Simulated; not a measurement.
A crystal relaxed with r2SCAN in a plane-wave code has space group P3m1 (No. 156) and a = 3.839 Å, c = 6.069 Å.

| atom | site | x | y | z |
| --- | --- | --- | --- | --- |
| Lu | 1b | 0.3333 | 0.6667 | 0.0033 |
| Cu | 1c | 0.6667 | 0.3333 | 0.3967 |
| Xx | 1c | 0.6667 | 0.3333 | 0.7728 |
| Xx | 1a | 0.0000 | 0.0000 | 0.2702 |

r2SCAN gives an indirect gap of 1.63 eV, from Γ to L; the least direct gap is 2.30 eV at Γ. With HSE06 the valence top lies at Γ and the conduction bottom at L, 2.41 eV higher; the smallest vertical gap, at Γ, is 3.13 eV. Meshes: r2SCAN 12×12×4, HSE06 6×6×4. r2SCAN's ε∞ is 7.8 along x and y, 7.5 along z.

Q: Which element is Xx?
A. Te
B. S
C. Se
D. O

A: B. Xx is S: LuCuS₂ (P3m1) from a database of computed structures. Lu is surrounded by 6 S at 2.62–2.75 Å; Cu is surrounded by 4 S at 2.28–2.35 Å; S is surrounded by 1 Cu at 2.28 Å and 3 Lu at 2.62 Å; S is surrounded by 3 Cu at 2.35 Å and 3 Lu at 2.75 Å.

Calculated for a static, non-magnetic cell.

Spin-orbit coupling is left out.

The meshes of the hybrids are coarse, so their gaps aren't converged to the digits shown.

Time and hardware: 8 timed runs behind this (inputs of 4 atoms) took 7.9 s to 4.7 min of wall time each (median 64 s), on 2 threads of Intel Xeon Platinum 8488C (Sapphire Rapids). For example: r2SCAN single point, 17 s; HSE06 single point, 2.5 min. Each time covers all that its run computed. The hosts were shared, so the times are rough. The program was a development build.
